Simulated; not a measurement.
# CdTe (P6_3mc): a series of runs

One crystal, CdTe, is run at these levels: PBEsol; tasks: relaxation of cell and atoms.

All numbers are computed with an electronic-structure code; they aren't measurements. Logs are shortened: lines on timing, memory, paths and dates and some standing lists are left out, and cuts for length are marked.

## 1. The crystal as given

It takes space group P6_3mc (No. 186, hexagonal). Conventional cell: a = 4.633 Å, b = 4.633 Å, c = 7.602 Å, α = 90.00°, β = 90.00°, γ = 120.00°. Te (site symmetry 3m) is surrounded by 4 Cd at 2.84 to 2.85 Å. Cd (site symmetry 3m) is surrounded by 4 Te at 2.84 to 2.85 Å.

Measurements of this composition are mostly on another form, of space group No. 216.

## 2. Relaxation of cell and atoms, PBEsol, target pressure 20 GPa, at which the enthalpy is minimised

Input file input.yaml:

```yaml
crystal:
  lattice:
    - [4.6332671542, 0.0, 0.0]
    - [-2.3166335771, 4.012527058, 0.0]
    - [0.0, 0.0, 7.60243218]
  atoms:
    - { symbol: Te, position: [0.6666666667, 0.3333333333, 0.87463544] }
    - { symbol: Te, position: [0.3333333333, 0.6666666667, 0.37463544] }
    - { symbol: Cd, position: [0.6666666667, 0.3333333333, 0.50036456] }
    - { symbol: Cd, position: [0.3333333333, 0.6666666667, 0.00036456] }
kpoints:
  mp_grid: { grid: [7, 7, 4] }
scf:
  occupations: { method: fermi_dirac, width: 0.05 }
hamiltonian:
  xc: pbesol
  pseudopotentials: { kind: all_electron, lapw: { basis_error: 0.002 } }
output:
  forces: true
  stress: true
relax:
  f_tol: 0.01
  max_steps: 60
  cell: { p_target: 20 }
```

Potentials or basis: all-electron LAPW, scalar-relativistic.

Started as:

```bash
$ dft run input.yaml --threads 2 --pin off --max-ram 8192MiB --backend cpu --events-out ev --progress --plain --runs-dir out
```

Standard output:

```text
Warning: RAYON_NUM_THREADS=2 ignored (pool sized by the plan → 2); use --threads N
The last accepted step is kept in <dir> (removed where the run ends without a failure and the disk answers)
LAPW: plane waves up to 8.014 Å⁻¹, error target 2.0e-3 eV per atom; small_component_spin mean_spin; Cd in spheres of 1.389 Å, 20 of its electrons in bands, Dirac shells []; Te in spheres of 1.367 Å, 24 of its electrons in bands, Dirac shells [] (how accurate: hamiltonian.pseudopotentials.lapw.basis_error, Limitations)
Engine: dft, aarch64-unknown-linux-gnu
Pseudopotentials: kind: all_electron
Pseudopotential: Te, LAPW, valence charge 24, lapw/all_electron/scalar/gaussian/Te, Koelling and Harmon's equation, gaussian nucleus
Pseudopotential: Cd, LAPW, valence charge 20, lapw/all_electron/scalar/gaussian/Cd, Koelling and Harmon's equation, gaussian nucleus
Functional definition: PBEsol
  exchange = pbesol_x
  correlation = pbesol_c
Crystal: 4 atoms, lattice volume = 141.338 Å³
Basis set: ecut = 244.71717260009257 eV, 1237 PW (Γ), exchange–correlation at level 2
Bands: 53, of which v1, the nominal top of the filled ones, is band 44 counted from 1 (43 counted from 0)
Symmetry: 12 space group operations
Space group: P63mc (ITA 186), of the structure as read, at distance tolerance 5.2e-5 Å
k-points: 24 of 196 (time reversal used)
Non-local potential: Te, projectors of the file, none
Non-local potential: Cd, projectors of the file, none
Initial density: superposition of atomic densities (chi_scale 0.1, normalization cell, long waves kept (reshape's long-wave potential 0.00 eV rms))
Initial wavefunctions: plane waves of lowest kinetic energy (no species holds an atomic orbital)
Functional: x = pbesol(κ = 0.804, μ = 0.12345679012345678), c = pbesol(β = 0.046)
iter 1 solved again at ethr=1.28e-3 eV; its pass at ethr=1.00e-1 eV (dr2=1.13e0 eV) is discarded
SCF iter   1: F=—  HF=-673944.004900 eV  |F-HF|=—  |Δ(HF+E_count)|=         —  Δρ=1.96e-2  dr2=1.13e0  ethr=1.28e-3  ⟨swp⟩=2.0  Hψ=8168  notcnv=0
preconditioner: auto → Resta (q_TF=auto, 2.521 Å⁻¹)  ε∞=3.9  [insulator: Δε(μ)=0.930 eV  Ē_g=11.051 eV  σ=0.050 eV  W_gap=1.00  n_scr=36 (ndim 8)  ℏωp=18.7 eV  f_vac=0.226  D(μ)=0.00/eV (n_scr^D=0)  ε∞_Penn≈3.9]
SCF iter   2: F=—  HF=-673943.590849 eV  |F-HF|=—  |Δ(HF+E_count)|=   4.14e-1  Δρ=9.51e-3  dr2=2.27e-1  ethr=1.28e-3  ⟨swp⟩=2.0  Hψ=3762  notcnv=0
SCF iter   3: F=—  HF=-673943.543065 eV  |F-HF|=—  |Δ(HF+E_count)|=   4.78e-2  Δρ=5.16e-3  dr2=6.86e-2  ethr=2.58e-4  ⟨swp⟩=2.0  Hψ=3622  notcnv=0
iter 4 solved again at ethr=3.65e-6 eV; its pass at ethr=7.80e-5 eV (dr2=3.21e-3 eV) is discarded
SCF iter   4: F=—  HF=-673943.526176 eV  |F-HF|=—  |Δ(HF+E_count)|=   1.69e-2  Δρ=1.35e-3  dr2=3.20e-3  ethr=3.65e-6  ⟨swp⟩=2.0  Hψ=6331  notcnv=0
SCF iter   5: F=—  HF=-673943.527203 eV  |F-HF|=—  |Δ(HF+E_count)|=   1.03e-3  Δρ=2.59e-4  dr2=1.28e-4  ethr=3.63e-6  ⟨swp⟩=2.1  Hψ=3526  notcnv=0
SCF iter   6: F=—  HF=-673943.527385 eV  |F-HF|=—  |Δ(HF+E_count)|=   1.82e-4  Δρ=1.04e-4  dr2=3.22e-5  ethr=1.45e-7  ⟨swp⟩=3.0  Hψ=3649  notcnv=0
SCF iter   7: F=—  HF=-673943.527430 eV  |F-HF|=—  |Δ(HF+E_count)|=   4.51e-5  Δρ=4.57e-5  dr2=6.12e-6  ethr=3.66e-8  ⟨swp⟩=3.0  Hψ=3681  notcnv=0
SCF iter   8: F=—  HF=-673943.527450 eV  |F-HF|=—  |Δ(HF+E_count)|=   2.03e-5  Δρ=1.37e-5  dr2=6.70e-7  ethr=6.95e-9  ⟨swp⟩=3.0  Hψ=3750  notcnv=0
SCF iter   9: F=-673943.527452 eV  HF=-673943.527451 eV  |F-HF|=1.71e-8  |Δ(HF+E_count)|=   1.29e-6  Δρ=3.53e-6  dr2=3.94e-8  ethr=7.62e-10  ⟨swp⟩=3.0  Hψ=3746  notcnv=0
SCF 1 converged in 9 iterations: F = -673943.527452 eV  dr2 = 3.94e-8
relax step   1: F+E_penalty+E_count = -673943.52745152 eV  Δ(F+E_penalty+E_count) = +0.000e0 eV  max|allowed force component| = 5.717e-3 eV/Å  Δτ_max = 0.0000 Å  P = -1.253 GPa  Ω = 141.338 Å³  (9 SCF iters, accepted)
Crystal: 4 atoms, lattice volume = 121.677 Å³
Basis set: ecut = 270.41517968500216 eV, 1237 PW (Γ), exchange–correlation at level 2
Initial density: handed on by an earlier stage of this run
Initial wavefunctions: those handed on with the density
iter 1 solved again at ethr=6.49e-6 eV; its pass at ethr=1.00e-1 eV (dr2=5.71e-3 eV) is discarded
SCF iter   1: F=—  HF=-673943.280081 eV  |F-HF|=—  |Δ(HF+E_count)|=         —  Δρ=1.40e-3  dr2=5.57e-3  ethr=6.49e-6  ⟨swp⟩=4.3  Hψ=6914  notcnv=0
preconditioner: auto → Resta (q_TF=auto, 2.585 Å⁻¹)  ε∞=3.7  [insulator: Δε(μ)=1.032 eV  Ē_g=12.196 eV  σ=0.050 eV  W_gap=1.00  n_scr=34 (ndim 8)  ℏωp=20.2 eV  f_vac=0.188  D(μ)=0.00/eV (n_scr^D=0)  ε∞_Penn≈3.7]
SCF iter   2: F=—  HF=-673943.279237 eV  |F-HF|=—  |Δ(HF+E_count)|=   8.44e-4  Δρ=9.17e-4  dr2=2.51e-3  ethr=6.33e-6  ⟨swp⟩=2.0  Hψ=3505  notcnv=0
iter 3 solved again at ethr=1.63e-7 eV; its pass at ethr=2.85e-6 eV (dr2=1.43e-4 eV) is discarded
SCF iter   3: F=—  HF=-673943.279140 eV  |F-HF|=—  |Δ(HF+E_count)|=   9.75e-5  Δρ=2.48e-4  dr2=1.43e-4  ethr=1.63e-7  ⟨swp⟩=2.0  Hψ=6096  notcnv=0
SCF iter   4: F=—  HF=-673943.278985 eV  |F-HF|=—  |Δ(HF+E_count)|=   1.55e-4  Δρ=1.82e-4  dr2=1.07e-4  ethr=1.63e-7  ⟨swp⟩=3.0  Hψ=3696  notcnv=0
SCF iter   5: F=—  HF=-673943.279028 eV  |F-HF|=—  |Δ(HF+E_count)|=   4.30e-5  Δρ=5.08e-5  dr2=7.56e-6  ethr=1.21e-7  ⟨swp⟩=3.0  Hψ=3612  notcnv=0
SCF iter   6: F=—  HF=-673943.279035 eV  |F-HF|=—  |Δ(HF+E_count)|=   7.56e-6  Δρ=1.81e-5  dr2=6.58e-7  ethr=8.59e-9  ⟨swp⟩=3.0  Hψ=3669  notcnv=0
SCF iter   7: F=-673943.279037 eV  HF=-673943.279037 eV  |F-HF|=2.07e-7  |Δ(HF+E_count)|=   1.36e-6  Δρ=6.29e-6  dr2=9.53e-8  ethr=7.48e-10  ⟨swp⟩=3.0  Hψ=3719  notcnv=0
SCF 2 converged in 7 iterations: F = -673943.279037 eV  dr2 = 9.53e-8
relax step   2: F+E_penalty+E_count = -673943.27903695 eV  Δ(F+E_penalty+E_count) = +2.484e-1 eV  max|allowed force component| = 1.935e-2 eV/Å  Δτ_max = 0.0000 Å  P = +6.347 GPa  Ω = 121.677 Å³  (7 SCF iters, accepted)
Crystal: 4 atoms, lattice volume = 103.968 Å³
Basis set: ecut = 300.3097211112962 eV, 1237 PW (Γ), exchange–correlation at level 2
iter 1 solved again at ethr=2.93e-6 eV; its pass at ethr=1.00e-1 eV (dr2=2.58e-3 eV) is discarded
SCF iter   1: F=—  HF=-673941.842060 eV  |F-HF|=—  |Δ(HF+E_count)|=         —  Δρ=1.33e-3  dr2=2.58e-3  ethr=2.93e-6  ⟨swp⟩=4.5  Hψ=7637  notcnv=0
preconditioner: auto → Resta (q_TF=auto, 2.654 Å⁻¹)  ε∞=3.8  [insulator: Δε(μ)=1.522 eV  Ē_g=13.028 eV  σ=0.050 eV  W_gap=1.00  n_scr=34 (ndim 8)  ℏωp=21.9 eV  f_vac=0.136  D(μ)=0.00/eV (n_scr^D=0)  ε∞_Penn≈3.8]
[... 47 lines left out ...]
relax step   6: F+E_penalty+E_count = -673941.98417262 eV  Δ(F+E_penalty+E_count) = +3.414e-2 eV  max|allowed force component| = 9.744e-3 eV/Å  Δτ_max = 0.0185 Å  P = +20.041 GPa  Ω = 104.973 Å³  (6 SCF iters, accepted)
Crystal: 4 atoms, lattice volume = 104.956 Å³
Basis set: ecut = 298.4216370313237 eV, 1237 PW (Γ), exchange–correlation at level 2
iter 1 solved again at ethr=3.78e-8 eV; its pass at ethr=1.00e-1 eV (dr2=3.33e-5 eV) is discarded
SCF iter   1: F=—  HF=-673941.982265 eV  |F-HF|=—  |Δ(HF+E_count)|=         —  Δρ=1.87e-4  dr2=5.01e-5  ethr=3.78e-8  ⟨swp⟩=5.0  Hψ=8296  notcnv=0
preconditioner: auto → Resta (q_TF=auto, 2.649 Å⁻¹)  ε∞=3.8  [insulator: Δε(μ)=1.210 eV  Ē_g=12.954 eV  σ=0.050 eV  W_gap=1.00  n_scr=36 (ndim 8)  ℏωp=21.7 eV  f_vac=0.145  D(μ)=0.00/eV (n_scr^D=0)  ε∞_Penn≈3.8]
SCF iter   2: F=—  HF=-673941.982260 eV  |F-HF|=—  |Δ(HF+E_count)|=   5.95e-6  Δρ=1.14e-4  dr2=1.87e-5  ethr=3.78e-8  ⟨swp⟩=2.0  Hψ=3504  notcnv=0
iter 3 solved again at ethr=6.15e-10 eV; its pass at ethr=2.13e-8 eV (dr2=5.42e-7 eV) is discarded
SCF iter   3: F=—  HF=-673941.982257 eV  |F-HF|=—  |Δ(HF+E_count)|=   2.32e-6  Δρ=1.73e-5  dr2=5.41e-7  ethr=6.15e-10  ⟨swp⟩=2.0  Hψ=6157  notcnv=0
SCF iter   4: F=—  HF=-673941.982257 eV  |F-HF|=—  |Δ(HF+E_count)|=   4.25e-7  Δρ=9.27e-6  dr2=1.28e-7  ethr=6.15e-10  ⟨swp⟩=3.0  Hψ=3654  notcnv=0
SCF iter   5: F=-673941.982257 eV  HF=-673941.982257 eV  |F-HF|=1.06e-8  |Δ(HF+E_count)|=   7.22e-9  Δρ=4.69e-6  dr2=2.67e-8  ethr=1.45e-10  ⟨swp⟩=2.0  Hψ=3505  notcnv=0
SCF 7 converged in 5 iterations: F = -673941.982257 eV  dr2 = 2.67e-8
relax step   7: F+E_penalty+E_count = -673941.98225680 eV  Δ(F+E_penalty+E_count) = +1.916e-3 eV  max|allowed force component| = 6.329e-3 eV/Å  Δτ_max = 0.0058 Å  P = +19.989 GPa  Ω = 104.956 Å³  (5 SCF iters, accepted)
Basis set: ecut = 298.4216370313237 eV, 1263 PW (Γ), exchange–correlation at level 2
iter 1 solved again at ethr=8.46e-11 eV; its pass at ethr=1.00e-1 eV (dr2=7.44e-8 eV) is discarded
SCF iter   1: F=—  HF=-673941.982521 eV  |F-HF|=—  |Δ(HF+E_count)|=         —  Δρ=2.18e-5  dr2=4.32e-8  ethr=8.46e-11  ⟨swp⟩=5.6  Hψ=9619  notcnv=0  reapply=9
preconditioner: auto → Resta (q_TF=auto, 2.649 Å⁻¹)  ε∞=3.8  [insulator: Δε(μ)=1.209 eV  Ē_g=12.954 eV  σ=0.050 eV  W_gap=1.00  n_scr=36 (ndim 8)  ℏωp=21.7 eV  f_vac=0.149  D(μ)=0.00/eV (n_scr^D=0)  ε∞_Penn≈3.8]
SCF iter   2: F=-673941.982527 eV  HF=-673941.982525 eV  |F-HF|=1.33e-6  |Δ(HF+E_count)|=   3.72e-6  Δρ=1.13e-5  dr2=1.65e-8  ethr=4.91e-11  ⟨swp⟩=3.0  Hψ=3603  notcnv=0
SCF 8 converged in 2 iterations: F = -673941.982527 eV  dr2 = 1.65e-8
relax step   8: F+E_penalty+E_count = -673941.98252654 eV  Δ(F+E_penalty+E_count) = -2.697e-4 eV  max|allowed force component| = 6.416e-3 eV/Å  Δτ_max = 0.0000 Å  P = +19.988 GPa  Ω = 104.956 Å³  stress off target by 3.25e-2 GPa  SCF on the basis re-selected at this cell (its energy is not comparable with the rows above)  (2 SCF iters)
basis re-selected at this cell: Δ(F+E_penalty+E_count) = -2.697e-4 eV, ΔP = -0.001 GPa vs the last step (what re-selecting the basis moved, after the strain that the cell walked since its last selection, with what the two solves' SCF thresholds leave and, on support functions, any second-order correction that the steps lacked; it is no measure of the basis error at this ecutwfc). The dense FFT grid was sized anew with the basis: this SCF ran on 24×24×48 points, the steps before it on 24×24×40, so part of this shift can come from that change (see relax.cell in the input reference). This SCF's stress stands 3.25e-2 GPa from its target on what of the cell is left free (relax.cell.stress_tol is 5.00e-2 GPa) and its largest allowed force component is 6.42e-3 eV/Å (relax.f_tol is 1.00e-2 eV/Å): within both
SCF converged after 2 iterations
Free energy (F): -673941.982527 eV
Harris-Foulkes:  -673941.982525 eV  (|F-HF|=1.33e-6)
Internal energy: -673941.982526 eV  (E = F + TS)
E sigma→0 (E₀):  -673941.982526 eV
Entropy (-TS):   -0.000000 eV (-0.000 meV/atom)
Fermi energy:    14.173373 eV
--- Per-component energies (eV) ---
  E_band       = -2955.093871
  E_kinetic    = 709132.658560
  E_xc         = -17707.927964
  E_electrostatic = -1365366.713123  (all electrons and nuclei)
  E_smearing   = -0.000000  (= −TS)
  E_closure    = 0.000000  (closes the sum)
  E_atoms      = -673932.607226  (free atoms, spherical and without spin; not in F)
  Σ components = -673941.982527   (vs F -673941.982527, Δ=0.00e0)
  Basis errors (estimates in eV, not in F): energy 1.2e-3 per atom: plane waves 1.2e-3 (7.0e-4 summed), levels above the bands 1.2e-57, relativity 1.8e-8, radial functions 4.0e-5, core shells 7.3e-6; eigenvalues (radial functions only) 1.2e-6; not estimated: angular momenta, meshes, grids; target (lapw.basis_error) 2.0e-3; muffin-tin radii Cd 1.258 Å, Te 1.238 Å
--- Forces (eV/Å), atoms counted from 1 ---
  atom   1  Te     0.00000000    -0.00000000     0.00641294
  atom   2  Te     0.00000000     0.00000000     0.00641294
  atom   3  Cd     0.00000000     0.00000000    -0.00641838
  atom   4  Cd     0.00000000     0.00000000    -0.00641838
  max |Σ_I F_I| component: 1.09e-5 eV/Å
--- Stress (GPa, compression-positive) ---
       19.967481      -0.000000       0.000000
       -0.000000      19.967481       0.000000
        0.000000       0.000000      20.029121
  P = ⅓ Tr σ = 19.9880 GPa (199.880 kbar)
--- Relaxed structure (7 steps of the walk, 7 accepted, 1 SCFs on fresh bases) ---
  F+E_penalty+E_count = -673941.98252654 eV   max|allowed force component| = 6.416e-3 eV/Å   (the final SCF, on the basis selected at the relaxed cell)
  cell:  # Å, volume = 104.9564 Å³
    - [4.119171979931577, 9.512671654746711e-18, 1.4697780852110478e-17]
    - [-2.0595859899657887, 3.5673075771777896, -7.348890426055244e-18]
    - [2.4116649959236516e-17, -1.9863465607732216e-32, 7.1426372906230835]
  atoms:
    - { symbol: Te, position: [0.6666666666666666, 0.3333333333333333, 0.8666738958204281] }
    - { symbol: Te, position: [0.3333333333333333, 0.6666666666666666, 0.3666738958204281] }
    - { symbol: Cd, position: [0.6666666666666666, 0.3333333333333333, 0.5083261041795719] }
    - { symbol: Cd, position: [0.3333333333333333, 0.6666666666666666, 0.008326104179571924] }
```

It took 2.8 min on 2 threads of Arm Neoverse V2, shared host; peak memory 0.5 GiB.

Results:

```yaml
Free_energy: -673941.9825 eV
Relaxed_volume: 26.24 Å³/atom
Relaxed_cell: a = 4.119 Å, b = 4.119 Å, c = 7.143 Å, α = 90.00°, β = 90.00°, γ = 120.00°
Space_group_after_relaxing_to_0.05_Å: P6_3mc (No. 186)
Energy_change_on_relaxing_the_enthalpy_is_what_falls: +386.2 meV/atom
Ionic_steps: 8
Pressure_after_relaxing: 20.0 GPa
Largest_force_after_relaxing: 0.006 eV/Å
Band_gap_on_the_k_mesh: 1.21 eV
```

Forces on the atoms (eV/Å):
```
Te   0.000  0.000  0.006
Te   0.000  0.000  0.006
Cd   0.000  0.000 -0.006
Cd   0.000  0.000 -0.006
```

The path:
```tsv
step	energy change (eV)	largest force (eV/Å)	volume (Å³)
1	0.0000	0.0057	141.34
2	0.2484	0.0194	121.68
3	1.6853	0.0437	103.97
4	1.4727	0.0609	105.59
5	1.5091	0.0206	105.26
6	1.5433	0.0097	104.97
7	1.5452	0.0063	104.96
8	1.5449	0.0064	104.96
```

Final structure:
```xyz
4
Lattice="4.1192 0.0000 0.0000 -2.0596 3.5673 0.0000 0.0000 0.0000 7.1426" Properties=species:S:1:pos:R:3 pbc="T T T"
Te    2.0596    1.1891    6.1903
Te    0.0000    2.3782    2.6190
Cd    2.0596    1.1891    3.6308
Cd    0.0000    2.3782    0.0595
```

Caveat: the volume moved by over 15 %; spin-orbit coupling is left out, which moves the levels of the heavy elements; an odd mesh through Γ misses points on the zone boundary, where band edges often lie.

## 3. Relaxation of cell and atoms, PBEsol, target pressure 30 GPa, at which the enthalpy is minimised

input.yaml: that of step 2 with these lines changed.

```diff
@@ -23,2 +23,2 @@
   max_steps: 60
-  cell: { p_target: 20 }
+  cell: { p_target: 30 }
```

Potentials or basis: all-electron LAPW, scalar-relativistic.

Started as:

```bash
$ dft run input.yaml --threads 2 --pin off --max-ram 8192MiB --backend cpu --events-out ev --progress --plain --runs-dir out
```

Run time: 4.1 min. Hardware: 2 threads of Arm Neoverse V2, shared host; peak memory 0.51 GiB.

It converged, with:

| Property | Result |
| --- | --- |
| Free energy | -673940.5858 eV |
| Relaxed volume | 23.99 Å³/atom |
| Relaxed cell | a = 3.854 Å, b = 3.854 Å, c = 7.460 Å, α = 90.00°, β = 90.00°, γ = 120.00° |
| Space group after relaxing (to 0.05 Å) | P6_3mc (No. 186) |
| Energy change on relaxing (the enthalpy is what falls) | +735.4 meV/atom |
| Ionic steps | 12 |
| Pressure after relaxing | 30.0 GPa |

The path:
```csv
step,energy change (eV),largest force (eV/Å),volume (Å³)
1,0.0000,0.0057,141.34
2,0.2493,0.0198,121.65
3,1.6945,0.0446,103.91
4,2.9671,0.1489,96.34
5,2.6153,0.1374,98.07
6,2.5351,0.1060,98.36
7,2.7455,0.4008,97.11
8,2.9253,0.0301,96.07
9,2.9329,0.0016,96.03
10,2.9298,0.0021,96.03
11,2.9416,0.0002,95.97
12,2.9416,0.0002,95.97
```

Final structure:
```xyz
4
Lattice="3.8540 0.0000 0.0000 -1.9270 3.3377 0.0000 0.0000 0.0000 7.4604" Properties=species:S:1:pos:R:3 pbc="T T T"
Te    1.9270    1.1126    6.3687
Te    0.0000    2.2251    2.6385
Cd    1.9270    1.1126    3.8894
Cd    0.0000    2.2251    0.1592
```

Caveat: the volume moved by over 15 %.
